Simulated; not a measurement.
TaS2: equation of state with PBE

Crystal: TaS2.

```xyz
3
Lattice="3.3500 0.0000 0.0000 -1.6750 2.9012 0.0000 0.0000 0.0000 5.8600" Properties=species:S:1:pos:R:3 pbc="T T T"
Ta    0.0000    0.0000    0.0000
S     1.6750    0.9671    4.3950
S     0.0000    1.9341    1.4650
```

```json
{
  "Program": "unnamed code",
  "Task": "equation of state",
  "Functional": "PBE",
  "Potentials or basis": "all-electron LAPW, scalar-relativistic",
  "Basis error allowed": "0.001 eV/atom",
  "k mesh": "9 × 9 × 5",
  "Occupations": "fermi-dirac, width 0.05 eV",
  "Spin": "no spin polarisation"
}
```

The equilibrium volume is 20.27 Å³/atom (rough: see the caveat) and the bulk modulus at fixed shape and positions is 122 GPa (rough).

Energy against volume, from the lowest point:
```csv
volume (Å³/atom),energy (meV/atom)
17.845,136.57
18.225,93.66
18.605,59.87
18.984,34.34
19.364,16.30
19.744,5.06
20.123,0.00
```

All runs of the series together: 2 min on 2 threads of Arm Neoverse V1, on a shared host.

Caveat: the minimum lies near or beyond the end of the volumes run; the cell was scaled at fixed shape and fractional positions, which overstates the stiffness of a crystal with free parameters, most of all of layers and chains; this functional lacks dispersion, which binds the layers, so the pressure and a relaxed spacing across them are unreliable. The run has no spin-orbit coupling, so splittings on Ta are missing.
